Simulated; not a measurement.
Level of theory: DFT PBE, scalar-relativistic, plane waves, PAW. All cells share a 420 eV cutoff and Γ-centred k meshes spaced at most about 0.3 Å⁻¹ (about 0.25 or finer for metals, 2π included). No spin polarisation.

Each guess is relaxed in cell and atoms at zero pressure, on a coarse mesh first where it starts far from rest and then on a converged one. The steps can't lower the symmetry of the start, but it can rise. Energies are static (0 K, no zero-point motion).

Two unrelaxed guesses for Ti2C:

Guess 1.

```xyz
6
Lattice="4.5058 0.0000 0.0000 0.0000 4.5058 0.0000 0.0000 0.0000 4.5058" Properties=species:S:1:pos:R:3 pbc="T T T"
Ti    1.1265    1.1265    3.3794
Ti    3.3794    1.1265    1.1265
Ti    1.1265    3.3794    1.1265
Ti    3.3794    3.3794    3.3794
C     2.2529    2.2529    2.2529
C     0.0000    0.0000    0.0000
```

Guess 2.

```xyz
3
Lattice="3.1014 0.0000 0.0000 0.0000 3.1014 0.0000 0.0000 0.0000 4.3860" Properties=species:S:1:pos:R:3 pbc="T T T"
Ti    0.0000    0.0000    0.0000
Ti    1.5507    1.5507    2.1930
C     0.0000    0.0000    2.1930
```

Task: Where do they end, and which end is lower?

Result: Guess 2 ends lower, by 0.72 eV/atom. Guess 1: Pn-3m at 15.2 Å³/atom → Pn-3m (cuprite type) at 15.8 Å³/atom; Guess 2: P4/mmm at 14.1 Å³/atom → P4/mmm at 13.1 Å³/atom. Counting C atoms around Ti (those within 1.25 times the shortest such distance or 1.15 times the sum of covalent radii; a slash parts the counts of unlike sites), the end of guess 1 has Ti 2 and the end of guess 2 has Ti 2/4. End of guess 1. Conventional cell: a = 4.562 Å. Around Ti lie 2 C at 1.98 Å and 12 Ti at 3.23 Å; C is surrounded by 4 Ti at 1.98 Å. End of guess 2. Conventional cell: a = 3.057 Å, c = 4.199 Å. Ti on its first site is surrounded by 2 C at 2.10 Å and 12 Ti at 3.01–3.06 Å; Ti on its second site is surrounded by 4 C at 2.16 Å and 12 Ti at 3.01–3.06 Å; C has 6 Ti at 2.10–2.16 Å.

Ends held by symmetry can be saddle points. Neither end is the lowest form computed: that has space group Fd-3m (No. 227), is reached from a Materials Project cell and lies 151 meV/atom below the better end. Some types were kept out of the candidates beforehand, so the set may lack a known form.
